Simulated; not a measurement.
**Straining CrB₂**

Theory: DFT PBEsol, scalar-relativistic, plane waves, PAW. Settings: 420 eV cutoff, 24×24×18 k-mesh, Gaussian smearing of 0.10 eV, collinear spin.

Starting point, cell and atoms relaxed:

```yaml
crystal:
  lattice:
    - [2.95897, 0.00000, 0.00000]
    - [-1.47949, 2.56254, 0.00000]
    - [0.00000, 0.00000, 2.91586]
  atoms:
    - { symbol: Cr, position: [0.00000, 0.00000, 0.00000] }
    - { symbol: B, position: [0.33333, 0.66667, 0.50000] }
    - { symbol: B, position: [0.66667, 0.33333, 0.50000] }
```

Deformation: all cell vectors scaled alike, the atoms relaxed, all within the symmetry that the strain leaves. Energies are extrapolated to zero smearing.

Starting moments were lost in some runs.

| strain (%) | ΔE (meV/atom) | a (Å) | b (Å) | c (Å) | moment (μB/cell) |
| --- | --- | --- | --- | --- | --- |
| -3.0 | 60.1 | 2.870 | 2.870 | 2.828 | 0.00 |
| -2.0 | 25.9 | 2.900 | 2.900 | 2.858 | 0.33 |
| -1.0 | 6.1 | 2.929 | 2.929 | 2.887 | 0.45 |
| +0.0 | 0.0 | 2.959 | 2.959 | 2.916 | 0.56 |
| +1.0 | 6.1 | 2.989 | 2.989 | 2.945 | 0.70 |
| +2.0 | 22.9 | 3.018 | 3.018 | 2.974 | 0.88 |
| +3.0 | 47.3 | 3.048 | 3.048 | 3.003 | 1.34 |

(1) What stiffness (1/V) d²E/dε² at zero strain does a cubic fit over all points give?

Answers

(1) A cubic fit gives (1/V) d²E/dε² = 2589 GPa at zero strain (nine times the bulk modulus at fixed shape).

Timing: 7 of the runs behind this (PBEsol single point; inputs of 3 atoms) took 48 s to 2 min of wall time each (median 55 s), on one thread of Arm Neoverse V1. Launch command: `dft run input.yaml --threads 1 --pin off --max-ram 2560MiB --backend cpu --events-out ev --progress --plain --runs-dir out`. The hosts were shared, so the times are rough. The program was a development build.
